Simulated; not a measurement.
The cell is COD entry 1521904, as deposited and not checked against the literature; nothing was relaxed.

RbMnAs: DFT, PBE, PAW with the program's default frozen-core files, scalar-relativistic.

```yaml
crystal:
  lattice:
    - [4.4, 0.0, 0.0]
    - [0.0, 4.4, 0.0]
    - [0.0, 0.0, 8.064]
  atoms:
    - { symbol: Rb, position: [0.0, 0.5, 0.6434] }
    - { symbol: Rb, position: [0.5, 0.0, 0.3566] }
    - { symbol: Mn, position: [0.0, 0.0, 0.0], spin: 4.0 }
    - { symbol: Mn, position: [0.5, 0.5, 0.0], spin: 4.0 }
    - { symbol: As, position: [0.0, 0.5, 0.1884] }
    - { symbol: As, position: [0.5, 0.0, 0.8116] }
magnetization:
  spin_polarized: true
kpoints:
  mp_grid: { grid: [7, 7, 4] }
  band_path:
    path:
      - [0.0, 0.0, 0.0]
      - [0.0, 0.5, 0.0]
      - [0.5, 0.5, 0.0]
      - [0.0, 0.0, 0.0]
      - [0.0, 0.0, 0.5]
      - [0.0, 0.5, 0.5]
      - [0.5, 0.5, 0.5]
      - [0.0, 0.0, 0.5]
      - [0.0, 0.5, 0.0]
    npoints: 8
scf:
  occupations: { method: fermi_dirac, width: 0.03 }
hamiltonian:
  xc: pbe
  pseudopotentials: { kind: paw }
output:
  forces: true
  stress: true
  eigenvalues: true
  efg: { contact_densities: true }
  populations: true
  bader: true
  dos: { projected: true, de: 0.2, e_range: [-14, 8] }
```

Output:

```
Rb: output.efg is read without spin–orbit coupling, which moves field gradients at and beside such atoms by some per cent and up to a factor of two; PAW files take it under magnetization.noncollinear and magnetization.spin_orbit
Engine: dft
Pseudopotentials: kind: paw
Pseudopotential: Rb, paw, valence charge 9, recommended cutoff 420 eV (normal)
Pseudopotential: Mn, paw, valence charge 15, recommended cutoff 420 eV (normal)
Pseudopotential: As, paw, valence charge 15, recommended cutoff 420 eV (normal)
Functional definition: PBE
  parameter kappa = 0.804
  parameter beta = 0.06672455060314922
  exchange = pbe_x(kappa = kappa, mu = beta*pi^2/3)
  correlation = pbe_c(beta = beta)
Crystal: 6 atoms, lattice volume = 156.119 Å³
Basis set: ecut = 420 eV, 3059 PW (Γ), exchange–correlation on 60×60×108 points (8 copies of the dense FFT grid, shifted against one another)
Bands: 52, of which v1, the nominal top of the filled ones, is band 39 counted from 1 (38 counted from 0)
Symmetry: 16 space group operations
Space group: P4/nmm (ITA 129), of the structure as read, at distance tolerance 5.4e-5 Å
Magnetic group: BNS 129.411 (UNI 1071), of the structure as read, at distance tolerance 5.4e-5 Å
k-points: 30 of 196
Non-local potential: Rb, projectors of the file, l = 0: 3, l = 1: 2, l = 2: 2
Non-local potential: Mn, projectors of the file, l = 0: 3, l = 1: 2, l = 2: 3, l = 3: 1
Non-local potential: As, projectors of the file, l = 0: 2, l = 1: 2, l = 2: 3, l = 3: 1
PAW form: soft (Blöchl's): semilocal exchange-correlation on the pseudo side does not see the compensation charge
PAW one-centre angular grid: Rb, 110 points (default); XC on 64 Gauss nodes
PAW one-centre angular grid: Mn, 590 points (default); XC on 64 Gauss nodes
PAW one-centre angular grid: As, 590 points (default); XC on 64 Gauss nodes
Initial density: superposition of atomic densities (chi_scale 0.1, normalization cell, long waves kept (reshape's long-wave potential 0.17 eV rms))
Starting moments: Σ|m| = 8 μB on 2 of 6 sites
Initial wavefunctions: pseudopotential atomic-orbital guess
Functional: x = pbe(κ = 0.804, μ = 0.2195149727645171), c = pbe(β = 0.06672455060314922)
SCF iter   1: F=—  HF=-24045.894460 eV  |F-HF|=—  |Δ(HF+E_count)|=         —  Δρ=3.80e-2 (↑3.80e-2 ↓1.85e-2)  dr2=4.45e0  dr2_m=5.10e-1  M=8.925 μB ∫|m|=9.043 μB  β_m=0.30  ethr=3.10e-3  ⟨swp⟩=7.7  Hψ=12109  notcnv=0
Mixer restart at iter 1: flushing history
preconditioner: auto → Kerker (q_TF=auto, 2.430 Å⁻¹)  [metal: Δε(μ)=0.013 eV  Ē_g=9.255 eV  σ=0.030 eV  W_gap=0.10  n_scr=38 (ndim 8)  ℏωp=18.3 eV  f_vac=0.000  D(μ)=5.50/eV (n_scr^D=38)]
spin=Collinear: Kerker preconditioning applied to the charge; magnetization (m = ρ↑ − ρ↓) channel mixes plain (no charge-response kernel on spin).
SCF iter   2: F=—  HF=-24045.833336 eV  |F-HF|=—  |Δ(HF+E_count)|=   6.11e-2  Δρ=2.18e-2 (↑2.18e-2 ↓1.43e-2)  dr2=2.21e0  dr2_m=1.90e-1  M=8.981 μB ∫|m|=9.100 μB  β_m=0.51  ethr=3.10e-3  ⟨swp⟩=2.3  Hψ=4441  notcnv=0  defer=266
SCF iter   3: F=—  HF=-24045.664860 eV  |F-HF|=—  |Δ(HF+E_count)|=   1.68e-1  Δρ=7.49e-3 (↑7.49e-3 ↓5.45e-3)  dr2=3.80e-1  dr2_m=1.33e-2  M=9.072 μB ∫|m|=9.197 μB  β_m=0.57  ethr=2.84e-3  ⟨swp⟩=3.0  Hψ=4410  notcnv=0  defer=266
SCF iter   4: F=—  HF=-24045.627788 eV  |F-HF|=—  |Δ(HF+E_count)|=   3.71e-2  Δρ=2.83e-3 (↑2.83e-3 ↓2.14e-3)  dr2=5.45e-2  dr2_m=2.35e-3  M=9.146 μB ∫|m|=9.270 μB  β_m=0.79  ethr=4.87e-4  ⟨swp⟩=3.7  Hψ=5926  notcnv=0  defer=254
SCF iter   5: F=—  HF=-24045.633352 eV  |F-HF|=—  |Δ(HF+E_count)|=   5.56e-3  Δρ=7.40e-4 (↑6.69e-4 ↓7.40e-4)  dr2=5.65e-3  dr2_m=3.82e-5  M=9.148 μB ∫|m|=9.271 μB  β_m=0.73  ethr=6.99e-5  ⟨swp⟩=3.2  Hψ=4949  notcnv=0  defer=254
SCF iter   6: F=—  HF=-24045.633123 eV  |F-HF|=—  |Δ(HF+E_count)|=   2.28e-4  Δρ=7.38e-4 (↑6.41e-4 ↓7.38e-4)  dr2=1.06e-3  dr2_m=5.18e-4  M=9.112 μB ∫|m|=9.242 μB  β_m=0.75  ethr=7.24e-6  ⟨swp⟩=2.0  Hψ=5505  notcnv=0  defer=254
SCF iter   7: F=—  HF=-24045.633459 eV  |F-HF|=—  |Δ(HF+E_count)|=   3.36e-4  Δρ=5.66e-4 (↑2.77e-4 ↓5.66e-4)  dr2=5.97e-4  dr2_m=1.83e-4  M=9.089 μB ∫|m|=9.224 μB  β_m=0.88  ethr=1.36e-6  ⟨swp⟩=2.0  Hψ=5044  notcnv=0  defer=254
SCF iter   8: F=—  HF=-24045.633650 eV  |F-HF|=—  |Δ(HF+E_count)|=   1.91e-4  Δρ=1.51e-4 (↑7.30e-5 ↓1.51e-4)  dr2=1.04e-4  dr2_m=9.51e-6  M=9.074 μB ∫|m|=9.212 μB  β_m=0.94  ethr=7.66e-7  ⟨swp⟩=2.5  Hψ=4792  notcnv=0  defer=254
SCF iter   9: F=—  HF=-24045.633646 eV  |F-HF|=—  |Δ(HF+E_count)|=   4.29e-6  Δρ=8.32e-5 (↑4.34e-5 ↓8.32e-5)  dr2=9.93e-6  dr2_m=4.88e-6  M=9.076 μB ∫|m|=9.214 μB  β_m=0.97  ethr=1.33e-7  ⟨swp⟩=2.0  Hψ=3909  notcnv=0  defer=254
SCF iter  10: F=—  HF=-24045.633653 eV  |F-HF|=—  |Δ(HF+E_count)|=   7.40e-6  Δρ=1.70e-5 (↑1.70e-5 ↓1.10e-5)  dr2=1.72e-6  dr2_m=1.29e-7  M=9.077 μB ∫|m|=9.214 μB  β_m=0.98  ethr=1.27e-8  ⟨swp⟩=2.0  Hψ=3787  notcnv=0  defer=254
SCF iter  11: F=—  HF=-24045.633654 eV  |F-HF|=—  |Δ(HF+E_count)|=   3.58e-8  Δρ=6.89e-6 (↑6.15e-6 ↓6.89e-6)  dr2=4.38e-7  dr2_m=3.18e-9  M=9.077 μB ∫|m|=9.215 μB  β_m=0.99  ethr=2.20e-9  ⟨swp⟩=2.0  Hψ=4265  notcnv=0  defer=254
SCF iter  12: F=—  HF=-24045.633654 eV  |F-HF|=—  |Δ(HF+E_count)|=   3.21e-8  Δρ=4.15e-6 (↑4.15e-6 ↓3.78e-6)  dr2=8.58e-8  dr2_m=1.59e-8  M=9.077 μB ∫|m|=9.215 μB  β_m=0.97  ethr=5.61e-10  ⟨swp⟩=2.0  Hψ=4980  notcnv=0  defer=254
SCF iter  13: F=-24045.633654 eV  HF=-24045.633654 eV  |F-HF|=1.65e-8  |Δ(HF+E_count)|=   1.97e-8  Δρ=1.42e-6 (↑1.42e-6 ↓1.24e-6)  dr2=4.32e-8  dr2_m=7.46e-11  M=9.077 μB ∫|m|=9.215 μB  ethr=1.10e-10  ⟨swp⟩=9.6  Hψ=13610  notcnv=0
SCF 1 converged in 13 iterations: F = -24045.633654 eV  dr2 = 4.32e-8
  greatest PAW one-centre occupation: 1.003 electrons in one spin orbital (limit 2), on the Mn atom at site 3 (counted from 0), in its partial waves of l = 1
WARN: an SCF from antiferromagnetic starting moments (0.00, 0.00, -4.05, 4.05, 0.00, 0.00 Bohr magnetons, atom by atom) was not made, by what the run has read of turns of its moments that order reads lower: the deck asks for what bars it, or types moments that do (magnetization.spin_polarized, in the input reference, names some of the keys), or the run goes by scf.lower_state_search: light, the default, which as a rule tries one only behind a close that has lost an order of both signs, or on which an open d or half-filled 4f shell of a PAW file has lost a moment that was set nearer to Hund's than to what is left; or, under a Hubbard U, one that names an f shell that the input leaves bare beside given moments, or a larger moment for a shell of low spin that is given one. standard, with a start from the atoms, tries one behind each close (in a relaxation, ahead of its steps or at their end). To set out from that order, type those moments (crystal.atoms[].spin; where shells were raised to Hund's moment, beside crystal.symmetry.detect: false) under scf.lower_state_search: light. The bands of the close that named these starting moments, or of the one ahead of a search that led to it (under cold or Methfessel-Paxton smearing those of the Gaussian ahead of it) read a cost of -762.27 meV for the turn to them, carried on from a small turn (-762.27 by the pairs of d shells alone)
NSCF: frozen V_eff on 65 k-points
SCF converged after 13 iterations
Magnetization: 9.0773 μB (43.5387 up, 34.4613 down)
Absolute magnetization: 9.2190 μB (∫|ρ↑−ρ↓|, with the PAW one-centre terms)
Spin contamination: 0.1355 ħ² per cell (⟨S²⟩ above its minimum at these occupations)
Per-site moments (μB) at R_I (Å): [(0.040574065974149656, 1.400054744329746), (0.040574065974149795, 1.400054744329746), (4.009474191572649, 1.1028605164856242), (4.00947419157265, 1.1028605164856242), (-0.00033809565995335104, 1.1028605164856242), (-0.00033809565995336594, 1.1028605164856242)]
Free energy (F): -24045.633654 eV
Harris-Foulkes:  -24045.633654 eV  (|F-HF|=1.65e-8)
Internal energy: -24045.616875 eV  (E = F + TS)
E sigma→0 (E₀):  -24045.625264 eV
Entropy (-TS):   -0.016779 eV (-2.796 meV/atom)
Fermi energy:    8.778837 eV
--- Per-component energies (eV) ---
  E_band       = -1261.192544
  E_kinetic    = 1193.433981
  E_local      = -12170.363608  (includes V_loc(G=0)·N_el)
  E_nonlocal   = -493.034083
  E_hartree    = 5576.503538
  E_xc         = -643.595141
  E_vxc        = -718.888066  (∫ρ·V_xc dr)
  E_paw        = -11518.429085  (= ΣΔE_a)
  E_vpaw       = -225.369549  (= ΣTr[D̂ρ^β])
  E_aug_tail   = -0.000004  (compensation charges beyond the density's cutoff)
  E_ewald      = -5990.132474
  E_smearing   = -0.016779  (= −TS)
  E_closure    = 0.000000  (closes the sum)
  Σ components = -24045.633654   (vs F -24045.633654, Δ=0.00e0)
--- Forces (eV/Å), atoms counted from 1 ---
  atom   1  Rb     0.00000000     0.00000000    -0.05480688
  atom   2  Rb     0.00000000     0.00000000     0.05480688
  atom   3  Mn    -0.00000000     0.00000000     0.00000000
  atom   4  Mn    -0.00000000     0.00000000     0.00000000
  atom   5  As     0.00000000     0.00000000    -0.79278361
  atom   6  As     0.00000000     0.00000000     0.79278361
  max |Σ_I F_I| component: 2.17e-19 eV/Å
--- Stress (GPa, compression-positive) ---
        0.973985       0.000000       0.000000
        0.000000       0.973985       0.000000
        0.000000       0.000000       0.509557
  P = ⅓ Tr σ = 0.8192 GPa (8.192 kbar)
--- PAW observables at the nuclei: V_zz in 10²¹ V/m², potentials from the cell's mean, atoms counted from 1 ---
  atom   1  Rb V_zz =    -0.200724   η = 0.0000   by run symmetry: allowed
            electrostatic potential = -5306.943699 V   contact ρ = 361976.925362 e/Å³   contact ρ_s (e/Å³): all electrons +1.191752, valence +1.187233
  atom   2  Rb V_zz =    -0.200724   η = 0.0000   by run symmetry: allowed
            electrostatic potential = -5306.943699 V   contact ρ = 361976.925362 e/Å³   contact ρ_s (e/Å³): all electrons +1.191752, valence +1.187233
  atom   3  Mn V_zz =    +3.558941   η = 0.0000   by run symmetry: allowed
            electrostatic potential = -3027.953351 V   contact ρ = 87788.588764 e/Å³   contact ρ_s (e/Å³): all electrons -1.362004, valence +6.903271
  atom   4  Mn V_zz =    +3.558941   η = 0.0000   by run symmetry: allowed
            electrostatic potential = -3027.953351 V   contact ρ = 87788.588764 e/Å³   contact ρ_s (e/Å³): all electrons -1.362004, valence +6.903271
  atom   5  As V_zz =    -1.208446   η = 0.0000   by run symmetry: allowed
            electrostatic potential = -4515.034054 V   contact ρ = 235493.546343 e/Å³   contact ρ_s (e/Å³): all electrons +1.506055, valence +1.463801
  atom   6  As V_zz =    -1.208446   η = 0.0000   by run symmetry: allowed
            electrostatic potential = -4515.034054 V   contact ρ = 235493.546343 e/Å³   contact ρ_s (e/Å³): all electrons +1.506055, valence +1.463801
--- Band table (eV; the first three rows and the last of 60) ---
  k-point 0 ↑: bands = ["-72.7214", "-72.7167", "-41.6334", "-41.6274", "-41.4006", "-41.4006", "-41.3695", "-41.3695", "-26.1515", "-26.1511", "-26.1481", "-26.1481", "-26.1480", "-26.1480", "-26.1460", "-26.1458", "-26.1423", "-26.1422", "-19.0800", "-18.9966", "-3.5206", "-3.2844", "-3.2844", "-3.2793", "-3.0126", "-3.0126", "-2.1504", "-1.3067", "4.1930", "4.8469", "4.9712", "4.9712", "5.3840", "5.8371", "5.8371", "6.0111", "6.5294", "6.6342", "7.1112", "7.3289", "7.3289", "8.3368", "9.2929", "9.5118", "9.5118", "10.2019", "11.3520", "11.3853", "12.8970", "13.3677", "13.3677", "13.7787"]
  k-point 1 ↑: bands = ["-72.7214", "-72.7167", "-41.6334", "-41.6274", "-41.4006", "-41.4006", "-41.3695", "-41.3695", "-26.1515", "-26.1511", "-26.1481", "-26.1481", "-26.1480", "-26.1480", "-26.1460", "-26.1458", "-26.1423", "-26.1422", "-19.0798", "-18.9967", "-3.5071", "-3.3436", "-3.2846", "-3.2846", "-3.0124", "-3.0124", "-2.0049", "-1.3882", "4.1904", "4.7404", "4.9761", "4.9761", "5.3840", "5.8327", "5.8327", "6.0155", "6.4793", "6.6342", "7.1112", "7.3093", "7.3093", "8.1892", "9.5528", "9.5528", "9.9923", "10.2312", "11.0731", "11.4875", "13.0494", "13.4749", "13.4749", "13.5214"]
  k-point 2 ↑: bands = ["-72.7214", "-72.7167", "-41.6334", "-41.6274", "-41.4006", "-41.4006", "-41.3695", "-41.3695", "-26.1515", "-26.1511", "-26.1481", "-26.1481", "-26.1480", "-26.1480", "-26.1460", "-26.1458", "-26.1422", "-26.1422", "-19.0797", "-18.9969", "-3.4726", "-3.4227", "-3.2848", "-3.2848", "-3.0122", "-3.0122", "-1.7994", "-1.5360", "4.2036", "4.6205", "4.9811", "4.9811", "5.3841", "5.8281", "5.8281", "6.0199", "6.4294", "6.6342", "7.1112", "7.2905", "7.2905", "8.1454", "9.5928", "9.5928", "10.2736", "10.8551", "11.1113", "11.1647", "12.5092", "13.7556", "13.7556", "14.1405"]
  k-point 29 ↓: bands = ["-68.3887", "-68.3884", "-37.2946", "-37.2942", "-37.2007", "-37.1989", "-37.1577", "-37.1558", "-26.1532", "-26.1532", "-26.1510", "-26.1510", "-26.1445", "-26.1445", "-26.1440", "-26.1440", "-26.1353", "-26.1353", "-18.9976", "-18.9935", "-3.5313", "-3.5119", "-3.2718", "-3.1766", "-3.1184", "-3.0693", "-1.3468", "-1.3360", "4.9551", "5.0452", "6.4244", "6.5854", "6.6791", "6.7685", "8.8555", "8.9094", "9.1052", "9.1138", "10.0030", "10.0832", "10.0961", "10.1982", "10.9935", "11.0096", "11.6568", "11.8069", "13.1238", "13.4595", "14.0211", "14.0979", "14.3945", "14.6864"]
--- Löwdin populations: 6 sites ---
  site symbol       q [e]    m [muB]
     0     Rb      8.3167     0.0373
     1     Rb      8.3167     0.0373
     2     Mn     14.1655     4.2932
     3     Mn     14.1655     4.2932
     4     As     16.2372     0.1046
     5     As     16.2372     0.1046
  spilling = 0.007196 (of n_electrons = 78.000000)
--- Bader charges: 6 sites ---
  site symbol  charge [e]  shift [e]    m [muB]
     0     Rb      0.6693     0.0000     0.0827
     1     Rb      0.6693     0.0000     0.0827
     2     Mn      0.6750     0.0008     4.2772
     3     Mn      0.6750     0.0008     4.2772
     4     As     -1.3443     0.0008     0.1787
     5     As     -1.3443     0.0008     0.1787
  estimated error of the sums over rays = 4.3e-4 e
```

populations.tsv:

```
# site	symbol	l	j	q_up	q_dn
# orbitals = lowdin
# n_electrons = 78.000000
# spilling = 0.007196
0	Rb	0_4S	-	0.980278	0.979432
0	Rb	0_5S	-	0.211255	0.178166
0	Rb	1_4P	-	2.985442	2.982120
1	Rb	0_4S	-	0.980278	0.979432
1	Rb	0_5S	-	0.211255	0.178166
1	Rb	1_4P	-	2.985442	2.982120
2	Mn	0_3S	-	0.999356	0.999436
2	Mn	0_4S	-	0.355642	0.271901
2	Mn	1_3P	-	2.999197	2.998573
2	Mn	2_3D	-	4.875121	0.666232
3	Mn	0_3S	-	0.999356	0.999436
3	Mn	0_4S	-	0.355642	0.271901
3	Mn	1_3P	-	2.999197	2.998573
3	Mn	2_3D	-	4.875121	0.666232
4	As	0_4S	-	0.896691	0.874916
4	As	1_4P	-	2.274575	2.191922
4	As	2_3D	-	4.999666	4.999444
5	As	0_4S	-	0.896691	0.874916
5	As	1_4P	-	2.274575	2.191922
5	As	2_3D	-	4.999666	4.999444
```

bader_charges.tsv:

```
# site	symbol	x_ang	y_ang	z_ang	partial_charge_e	electrons	volume_ang3	relative_density_drop	shared_charge_e	partial_wave_shift_e	spin_moment_mub
# quadrature_error_electrons = 4.3e-4
0	Rb	0.0000	2.2000	5.1884	0.66932	36.33068	28.05	-	0.66932	0.00000	0.08274
1	Rb	2.2000	0.0000	2.8756	0.66931	36.33069	28.05	-	0.66931	0.00000	0.08274
2	Mn	0.0000	0.0000	0.0000	0.67498	24.32502	16.08	-	0.67498	0.00084	4.27719
3	Mn	2.2000	2.2000	0.0000	0.67498	24.32502	16.08	-	0.67498	0.00084	4.27719
4	As	0.0000	2.2000	1.5193	-1.34430	34.34430	33.93	-	-1.34430	0.00084	0.17873
5	As	2.2000	0.0000	6.5447	-1.34429	34.34429	33.93	-	-1.34429	0.00084	0.17873
```

Runs of this kind can end on a higher state of the open shell or of the magnetic order, so this needn't be the ground state of the method.

The run behind this (6 atoms in its input) needed 55 s of wall time on 2 threads (processor not recorded). The program was a development build.
